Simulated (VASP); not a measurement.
# GaP (P6_3mc) in VASP: electric field gradients with PBEsol

Aim: the electric field gradients of GaP with PBEsol.

Everything below comes from runs of VASP 6.6.1. Logs are shortened: lines on timing, memory, paths and dates and some standing lists are left out, and cuts for length are marked.

### Step 1. The crystal as given

Symmetry: P6_3mc, No. 186, hexagonal system. The conventional cell has a = 3.833 Å, b = 3.833 Å, c = 6.318 Å, α = 90.00°, β = 90.00°, γ = 120.00°. Ga (site symmetry 3m) is surrounded by 4 P at 2.35 to 2.36 Å. P (site symmetry 3m) has 4 Ga at 2.35 to 2.36 Å as nearest neighbours.

Measurements of this composition are mostly on another form, of space group No. 216.

### Step 2. Electric field gradients, PBEsol

The input, INCAR:

```
SYSTEM = GaP
  PREC = Accurate
  ENCUT = 520
  EDIFF = 1E-8
  ISMEAR = 0
  SIGMA = 0.01
  LREAL = .FALSE.
  LASPH = .TRUE.
  NELM = 100
  ALGO = Normal
  ISIF = 2
  LWAVE = .FALSE.
  LCHARG = .FALSE.
  GGA = PS
  LEFG = .TRUE.
  NBANDS = 26
```

The input, KPOINTS:

```
Automatic mesh
0
G
  9 9 4
  0 0 0
```

The input, POSCAR:

```
GaP
1.0
    3.8330771400      0.0000000000      0.0000000000
   -1.9165385700      3.3195421779      0.0000000000
    0.0000000000      0.0000000000      6.3175629053
Ga P
2 2
Direct
    0.6666666667      0.3333333333      0.5000410059
    0.3333333333      0.6666666667      0.0000410059
    0.6666666667      0.3333333333      0.8739589941
    0.3333333333      0.6666666667      0.3739589941
```

Potentials or basis: VASP PAW PBE potentials, release 64 (Ga_d, P).

Launch:

```bash
> cat potpaw_PBE.64/Ga_d/POTCAR potpaw_PBE.64/P/POTCAR > POTCAR
> mpirun -np 1 vasp_std > vasp.out
```

OUTCAR:

```text
SYSTEM = GaP
   PREC = Accurate
   ENCUT = 520
   EDIFF = 1E-8
   ISMEAR = 0
   LREAL = .FALSE.
   LASPH = .TRUE.
   NELM = 100
   ISIF = 2
   GGA = PS

 ion  position               nearest neighbor table
   1  0.667  0.333  0.500-   4 2.35   4 2.35   4 2.35   3 2.36
   2  0.333  0.667  0.000-   3 2.35   3 2.35   3 2.35   4 2.36
   3  0.667  0.333  0.874-   2 2.35   2 2.35   2 2.35   1 2.36
   4  0.333  0.667  0.374-   1 2.35   1 2.35   1 2.35   2 2.36

  LATTYP: Found a hexagonal cell.
 ALAT       =     3.8330771400
 C/A-ratio  =     1.6481700406

  Lattice vectors:

 A1 = (   3.8330771400,   0.0000000000,   0.0000000000)
 A2 = (  -1.9165385700,   3.3195421779,   0.0000000000)
 A3 = (   0.0000000000,   0.0000000000,   6.3175629053)

Analysis of symmetry for initial positions (statically):
=====================================================================
 Subroutine PRICEL returns:
 Original cell was already a primitive cell.

 Routine SETGRP: Setting up the symmetry group for a
 hexagonal supercell.

 Subroutine GETGRP returns: Found 12 space group operations
 (whereof  6 operations were pure point group operations)
 out of a pool of 24 trial point group operations.

The static configuration has the point symmetry C_3v.
 The point group associated with its full space group is C_6v.

Analysis of symmetry for dynamics (positions and initial velocities):
=====================================================================
 Subroutine PRICEL returns:
 Original cell was already a primitive cell.

 Routine SETGRP: Setting up the symmetry group for a
 hexagonal supercell.

 Subroutine GETGRP returns: Found 12 space group operations
 (whereof  6 operations were pure point group operations)
 out of a pool of 24 trial point group operations.

The dynamic configuration has the point symmetry C_3v.
 The point group associated with its full space group is C_6v.

 Subroutine INISYM returns: Found 12 space group operations
 (whereof  6 operations are pure point group operations),
 and found     1 'primitive' translations

----------------------------------------------------------------------------------------

                                     Primitive cell

  volume of cell :      80.3851

  direct lattice vectors                    reciprocal lattice vectors
     3.833077140  0.000000000  0.000000000     0.260887001  0.150623180  0.000000000
    -1.916538570  3.319542178  0.000000000     0.000000000  0.301246361  0.000000000
     0.000000000  0.000000000  6.317562905     0.000000000  0.000000000  0.158288887

  length of vectors
     3.833077140  3.833077140  6.317562905     0.301246361  0.301246361  0.158288887

  position of ions in fractional coordinates (direct lattice)
     0.666666667  0.333333333  0.500041006
     0.333333333  0.666666667  0.000041006
     0.666666667  0.333333333  0.873958994
     0.333333333  0.666666667  0.373958994

  ion indices of the primitive-cell ions
   primitive index   ion index
                 1           1
                 2           2
                 3           3
                 4           4

----------------------------------------------------------------------------------------

 KPOINTS: Automatic mesh

Automatic generation of k-mesh.
 Grid dimensions read from file:
 generate k-points for:    9    9    4

 Generating k-lattice:

  Cartesian coordinates                     Fractional coordinates (reciprocal lattice)
     0.028987445  0.016735909  0.000000000     0.111111111 -0.000000000  0.000000000
[... 43 lines left out ...]
   total plane-waves  NPLWV =  43200
   dimension x,y,z NGX =    30 NGY =   30 NGZ =   48
   dimension x,y,z NGXF=    60 NGYF=   60 NGZF=   96
   ions per type =               2   2
   NGX,Y,Z   is equivalent  to a cutoff of  13.01, 13.01, 12.63 a.u.
   NGXF,Y,Z  is equivalent  to a cutoff of  26.02, 26.02, 25.26 a.u.
 SYSTEM =  GaP
   PREC   = accura    normal or accurate (medium, high low for compatibility)
   ISTART =      0    job   : 0-new  1-cont  2-samecut
   ICHARG =      2    charge: 1-file 2-atom 10-const
   ISPIN  =      1    spin polarized calculation?
   LNONCOLLINEAR =      F non collinear calculations
   LSORBIT =      F    spin-orbit coupling
   LASPH  =      T    aspherical Exc in radial PAW
   ENCUT  =  520.0 eV  38.22 Ry    6.18 a.u.   7.13  7.13 11.75*2*pi/ulx,y,z
   NELM   =    100;   NELMIN=  2; NELMDL= -5     # of ELM steps
   EDIFF  = 0.1E-07   stopping-criterion for ELM
   LREAL  =      F    real-space projection
   EDIFFG = 0.1E-06   stopping-criterion for IOM
   NSW    =      0    number of steps for IOM
   IBRION =     -1    ionic relax: 0-MD 1-quasi-New 2-CG
   NFREE  =      0    steps in history (QN), initial steepest desc. (CG)
   ISIF   =      2    stress and relaxation
   ISYM   =      2    0-nonsym 1-usesym 2-fastsym
   POTIM  = 0.5000    time-step for ionic-motion
   TEBEG  =    0.0;   TEEND  =   0.0 temperature during run
   PSTRESS=    0.0 pullay stress
   NELECT =      36.0000    total number of electrons
   NUPDOWN=      -1.0000    fix difference up-down
   EMIN   =  10.00;   EMAX   =-10.00  energy-range for DOS
   EFERMI =   0.00;   METHOD = LEGACY
   ISMEAR =     0;   SIGMA  =   0.01  broadening in eV -4-tet -1-fermi 0-gaus
   EFERMI_NEDOS =   21; number of points for ismear=-14 and -15
   IALGO  =     38    algorithm
   IMIX   =      4    mixing-type and parameters
     AMIX     =   0.40;   BMIX     =  1.00
     AMIX_MAG =   1.60;   BMIX_MAG =  1.00
  volume/ion in A,a.u.               =      20.10       135.62
  Fermi-wavevector in a.u.,A,eV,Ry     =   1.252518  2.366915 21.344830  1.568801
  Thomas-Fermi vector in A             =   2.386414
   LORBIT       =      0    0 simple, 1 ext, 2 COOP (PROOUT), +10 PAW based schemes
   GGA     = PS    functional components
   LHFCALC =     F    Hartree Fock is set to
   AEXX    =    0.0000 exact exchange contribution
   IVDW    =     0    specifies the selected vdW correction
   LEPSILON=     F    determine dielectric tensor
   LRPA    =     F    only Hartree local field effects (RPA)
 non-spin polarized calculation
 Gauss-broadening in eV      SIGMA  =   0.01
  energy-cutoff  :      520.00
  volume of cell :       80.39
 maximum number of plane-waves:      2208
 NGX is ok and might be reduce to    30
   NGX = 15   NGY = 15   NGZ = 23

 number of electron      35.9999983 magnetization

 Free energy of the ion-electron system (eV)
  ---------------------------------------------------
  ext. energy  EPLUGINS =         0.00000000
  ---------------------------------------------------
  free energy    TOTEN  =       -19.81333393 eV

  energy without entropy =      -19.81333393  energy(sigma->0) =      -19.81333393

 E-fermi :   4.7889     XC(G=0): -10.0480

 val. band max:        4.7426748845   @ k =   0.0000   0.0000   0.0000
 cond. band min:       6.0342794532   @ k =   0.0000   0.0000   0.0000
 fundamental gap:      1.2916045686
 Fermi energy:         4.7888869592

 k-point     1 :       0.0000    0.0000    0.0000
  band No.  band energies     occupation
      1     -10.0013      2.00000
      2      -9.9157      2.00000
      3      -9.9109      2.00000
      4      -9.9109      2.00000
      5      -9.8961      2.00000
      6      -9.8961      2.00000
[... 685 lines left out ...]
     25      12.8874      0.00000
     26      13.1032      0.00000

 [... further k-points ...]

------------------------ aborting loop because EDIFF is reached ----------------------------------------

  FORCE on cell =-STRESS in cart. coord.  units (eV):
  Direction    XX          YY          ZZ          XY          YZ          ZX
  --------------------------------------------------------------------------------------
  -------------------------------------------------------------------------------------
  Total       -0.0316055     -0.0316055     -0.0253096      0.0000000      0.0000000      0.0000000
  in kB       -0.6299383     -0.6299383     -0.5044523      0.0000000      0.0000000      0.0000000
  external PRESSURE =      -0.5881096 kB  Pullay stress =       0.0000000 kB

 VOLUME and BASIS-vectors are now :
 -----------------------------------------------------------------------------
  energy-cutoff  :      520.00
  volume of cell :       80.39
      direct lattice vectors                 reciprocal lattice vectors
     3.833077140  0.000000000  0.000000000     0.260887001  0.150623180  0.000000000
    -1.916538570  3.319542178  0.000000000     0.000000000  0.301246361  0.000000000
     0.000000000  0.000000000  6.317562905     0.000000000  0.000000000  0.158288887

 POSITION                                       TOTAL-FORCE (eV/Angst)
 -----------------------------------------------------------------------------------
      1.91654      1.10651      3.15904        -0.000000     -0.000000     -0.000398
     -0.00000      2.21303      0.00026         0.000000      0.000000     -0.000398
      1.91654      1.10651      5.52129         0.000000     -0.000000      0.000398
     -0.00000      2.21303      2.36251        -0.000000     -0.000000      0.000398
 -----------------------------------------------------------------------------------
    total drift:                               -0.000000     -0.000000     -0.000646

  FREE ENERGIE OF THE ION-ELECTRON SYSTEM (eV)
  ---------------------------------------------------
  free  energy   TOTEN  =       -19.8133339252 eV

  energy  without entropy=      -19.8133339252  energy(sigma->0) =      -19.81333393

 Electric field gradients (V/A^2)
---------------------------------------------------------------------
 ion       V_xx      V_yy      V_zz      V_xy      V_xz      V_yz
---------------------------------------------------------------------
   1      -1.343    -1.345     2.688    -0.002    -0.000     0.000
   2      -1.343    -1.345     2.688    -0.002     0.000    -0.000
   3      -2.253    -2.253     4.507     0.000    -0.000     0.000
   4      -2.253    -2.253     4.507     0.000     0.000    -0.000
---------------------------------------------------------------------

 Electric field gradients after diagonalization (V/A^2)
 (convention: |V_zz| > |V_xx| > |V_yy|)
----------------------------------------------------------------------
 ion       V_xx      V_yy      V_zz     asymmetry (V_yy - V_xx)/ V_zz
----------------------------------------------------------------------
   1      -1.346    -1.342     2.688       0.001
   2      -1.346    -1.342     2.688       0.001
   3      -2.253    -2.253     4.507       0.000
   4      -2.253    -2.253     4.507       0.000
----------------------------------------------------------------------

           NMR quadrupolar parameters

 Cq : quadrupolar parameter    Cq=e*Q*V_zz/h
 eta: asymmetry parameters     (V_yy - V_xx)/ V_zz
 Q  : nuclear electric quadrupole moment in mb (millibarn)
----------------------------------------------------------------------
 ion       Cq(MHz)       eta       Q (mb)
----------------------------------------------------------------------
   1       0.006       0.001       1.000
   2       0.006       0.001       1.000
   3       0.011       0.000       1.000
   4       0.011       0.000       1.000
----------------------------------------------------------------------
```

Run time: 44 s. Hardware: 1 thread of AMD EPYC 9R45 (Zen 5), shared host; peak memory 0.2 GiB.

Results:

```yaml
Free_energy: -19.8133 eV
Pressure: -0.1 GPa
Band_gap_on_the_k_mesh: 1.29 eV, direct
```

Electric field gradients, principal values (V/Å²):
| atom | Vxx | Vyy | Vzz |
| --- | --- | --- | --- |
| 1 Ga | -1.342 | -1.346 | 2.688 |
| 2 Ga | -1.342 | -1.346 | 2.688 |
| 3 P | -2.253 | -2.253 | 4.507 |
| 4 P | -2.253 | -2.253 | 4.507 |

Caveat: the PAW data sets were made with another functional, which shifts forces and pressure a little; an odd mesh through Γ misses points on the zone boundary, where band edges often lie. Expect the measured gap to be larger: semilocal functionals such as PBEsol lack the derivative discontinuity.
